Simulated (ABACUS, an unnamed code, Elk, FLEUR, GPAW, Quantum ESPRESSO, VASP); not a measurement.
**One calculation of TePb, 8 ways**

```
Pb Te
1.0
     0.00000    3.23100    3.23100
     3.23100    0.00000    3.23100
     3.23100    3.23100    0.00000
Pb Te
1 1
Cartesian
  0.0000 0.0000 0.0000
  3.2310 3.2310 3.2310
```

Alike in all runs: task equation of state; functional PBE; k mesh 7 × 7 × 7; occupations fermi-dirac, width 0.05 eV; no spin polarisation; no spin-orbit coupling.

```tsv
program and potentials	plane-wave cutoff (eV)	notes	equilibrium volume (Å³/atom)	bulk modulus (GPa)
FLEUR, all-electron, FLAPW	-	-	35.45	38.5
Elk, all-electron APW+lo, large basis	-	-	35.45	39.1
Quantum ESPRESSO, SSSP 1.3 efficiency PBE	748	-	?	?
GPAW, GPAW PAW data sets (gpaw-data 1.2.1)	600	-	35.21	38.7
ABACUS, PseudoDojo NC SR 0.4.1 PBE standard, plane waves	1129	-	35.44	38.6
unnamed code, unnamed-code PAW (earlier soft set)	420	-	35.44	38.5
VASP, PBE PAW files Pb_d, Te, 520 eV	520	-	35.43	38.6
unnamed code, all-electron LAPW, scalar-relativistic	-	-	35.43	38.5
```

Problem. Estimate from the other rows what the run with Quantum ESPRESSO, SSSP 1.3 efficiency PBE gave.

Solution. Equilibrium volume 35.39 Å³/atom; bulk modulus 38.6 GPa. The other rows, which needn't bracket it: equilibrium volume 35.21 to 35.45; bulk modulus 38.5 to 39.1.

The unnamed code was a development build. Quantum ESPRESSO was version 7.5.
